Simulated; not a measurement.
Level of theory: DFT PBE, scalar-relativistic, plane waves, PAW. Settings: cutoff 420 eV, Γ-centred meshes spaced at most about 0.3 Å⁻¹, and about 0.25 Å⁻¹ or finer for metals (2π included), Gaussian smearing. Collinear spin in cells that started with moments and kept them past the coarse steps, no spin elsewhere.

These are static total energies at zero pressure.

Two forms of MnGa4 were relaxed alike.

A. (site moments Mn 3.9 μB) Space group P6/mmm (No. 191), hexagonal, a = 5.523 Å, c = 4.910 Å. Mn has 2 Ga at 2.46 Å; Ga on a site of symmetry 6/mmm is surrounded by 2 Mn at 2.46 Å and 6 Ga at 2.76 Å; Ga on a site of symmetry mmm is surrounded by 6 Ga at 2.76 Å.

B. (site moments Mn 0.7 μB) Space group Im-3m (No. 229), cubic, a = 5.596 Å. Around Mn lie 8 Ga at 2.42 Å; Ga has 2 Mn at 2.42 Å and 6 Ga at 2.80 Å.

Task: Which is lower in energy, and by how much?

Result: B is lower, by 0.74 eV/atom. A has space group P6/mmm (No. 191), 25.9 Å³/atom and no gap on its mesh; B has space group Im-3m (No. 229), 17.5 Å³/atom and no gap. Counting all near atoms (those within 1.25 times the shortest distance at each site; a plus sign parts nearer from farther groups; a slash parts the counts of unlike sites), A has Mn 2, Ga 6/2+6 and B has Mn 8, Ga 2+6. The denser one is the lower, and pressure would at first widen the difference. Origin: A was invented; B is a Materials Project cell, relaxed.

The magnetic state reached may not be the lowest. Cells relaxed within their symmetry can be saddle points. Some types were kept out of the candidates beforehand, so the set may lack a known form.

The preference for B most likely comes from the number of Mn–Ga contacts rather than their length. Mn has eight Ga neighbours at 2.42 Å in B but only two at 2.46 Å in A, while each Ga keeps six Ga neighbours at similar distances in both. In B every Ga also touches Mn, whereas in A the Ga on the mmm site has only Ga nearby.

The cube of Ga around Mn lets the Mn 3d states mix broadly with Ga 4s and 4p states. This widens the d bands and weakens the drive towards spin polarisation, consistent with the drop in site moment from 3.9 to 0.7 μB. In the open form A, Mn stays closer to a free atom, and the exchange energy gained from its large moment evidently doesn't make up for the lost bonding.

The gap of 0.74 eV/atom is large for two metallic forms of one composition, and marks A as a poorly bonded arrangement rather than a close competitor. It doesn't show whether B is stable against separation into other Mn–Ga phases.

Time and hardware: of two of the runs behind this (PBE cell relaxation; inputs of 5 atoms), the shorter needed 32 s of wall time and the longer 88 s, on one thread of AMD EPYC 9R45 (Zen 5). Launch command: `dft run input.yaml --threads 1 --pin off --max-ram 2560MiB --backend cpu --events-out ev --progress --plain --runs-dir out`. The hosts were shared, so the times are rough. The program was a development build.
